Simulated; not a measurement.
Crystal: CSO.

```
S O C
1.0
     2.60072   -3.62786    0.00000
     2.60072    3.62786    0.00000
    -0.93099    0.00000    4.14162
S O C
1 1 1
Direct
  0.31168 0.31168 0.99850
  0.78374 0.78374 0.43643
  0.58039 0.58039 0.24835
```

The cell comes from a database or a generator and needn't be the stable form of this composition.

Base run:

| Property | Result |
| --- | --- |
| Program | unnamed code |
| Functional | r2SCAN |
| Potentials or basis | built-in PAW |
| Cutoff | 500 eV (not typed: the program's choice for these potentials) |
| k mesh | 7 × 7 × 7 |
| Occupations | fermi-dirac, width 0.05 eV |
| Spin | no spin polarisation |

Its results: band gap on the k mesh 5.37 eV, indirect (least direct gap 5.45 eV); pressure -1.7 GPa; largest force 1.654 eV/Å.

Problem. The run is repeated on the same cell with these changes: functional from r2SCAN to PBEsol; cutoff from 500 eV (not typed: the program's choice for these potentials) to 420 eV (not typed: the program's choice for these potentials). What comes out?

Solution. Band gap on the k mesh 4.90 eV, indirect (least direct gap 4.98 eV); pressure -0.6 GPa; largest force 1.078 eV/Å.

r2SCAN gives the wider gap, since meta-GGAs in the generalised Kohn-Sham scheme recover part of the derivative discontinuity.

Caveats: the PAW data sets come from PBE, with cores solved anew for the run's functional, which leaves a small shift of forces and pressure; forces of over 1 eV/Å show positions far from the minimum, so gaps and moduli don't describe the material at rest.

Wall times with 3 atoms in the input: r2SCAN band structure, 11 s on 2 threads of Intel Xeon 6975P-C (Granite Rapids); PBEsol band structure, 12 s on 2 threads of Arm Neoverse V2. Launch command: `dft run input.yaml --threads 2 --pin off --max-ram 5632MiB --backend cpu --events-out ev --progress --plain --runs-dir out`. This isn't a like-for-like benchmark. The hosts were shared, so the times are rough. The program was a development build.
